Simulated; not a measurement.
## TiH8N2F6: what a change does to the field gradients

Base: a computed structure from the Materials Project (it need not be an observed phase), ions relaxed with PBE at fixed cell.

```
Ti H N F
1.0
     5.87830    0.00000    0.00000
    -2.93915    5.09075    0.00000
     0.00000    0.00000    4.62409
Ti H N F
1 8 2 6
Direct
  0.00000 0.00000 0.00000
  0.33333 0.66667 0.08134
  0.66667 0.33333 0.91866
  0.23856 0.47711 0.38132
  0.23856 0.76144 0.38132
  0.52289 0.76144 0.38132
  0.76144 0.52289 0.61868
  0.76144 0.23856 0.61868
  0.47711 0.23856 0.61868
  0.33333 0.66667 0.30360
  0.66667 0.33333 0.69640
  0.15260 0.84740 0.76977
  0.69480 0.84740 0.76977
  0.15260 0.30520 0.76977
  0.84740 0.15260 0.23023
  0.30520 0.15260 0.23023
  0.84740 0.69480 0.23023
```

Atom numbers follow the list; atoms alike are taken as one site, whose name carries the number of the first.

Method: Kohn–Sham DFT, PBE, plane waves and PAW, scalar-relativistic, 420 eV cutoff, Γ-centred 4×4×5 k-points, Fermi–Dirac smearing 0.02 eV.

(1) Variant: z stretched by 2 %, ions relaxed. What happens to the gradients (10²¹ V/m²)?

Results:

(1) 

```csv
site,atoms,V_zz base,η base,V_zz variant,η variant
Ti,1,0.75,0.00,0.49,0.00
H2,"2, 3",3.13,0.00,3.11,0.00
H4,"4, 5, 6, 7, 8, …",3.02,0.01,3.02,0.01
N,"10, 11",0.43,0.00,0.41,0.00
F,"12, 13, 14, 15, 16, …",4.49,0.07,4.46,0.08
```

The largest change of V_zz is on Ti, from 0.75 to 0.49. In per cent, |V_zz| changes by -34 on Ti, 0 on H, -1 on F (all sites that start above 0.5).

The lattice is static: at room temperature ammonium may turn and average the couplings of its hydrogen.

Of two timed runs behind this (inputs of 17 atoms), the shorter took 14 s of wall time and the longer 23 s, on one thread of Arm Neoverse V2. Launch command: `dft run input.yaml --threads 1 --pin off --max-ram 3072MiB --backend cpu --events-out ev --progress --plain --runs-dir out`. The hosts were shared, and the program was a development build.
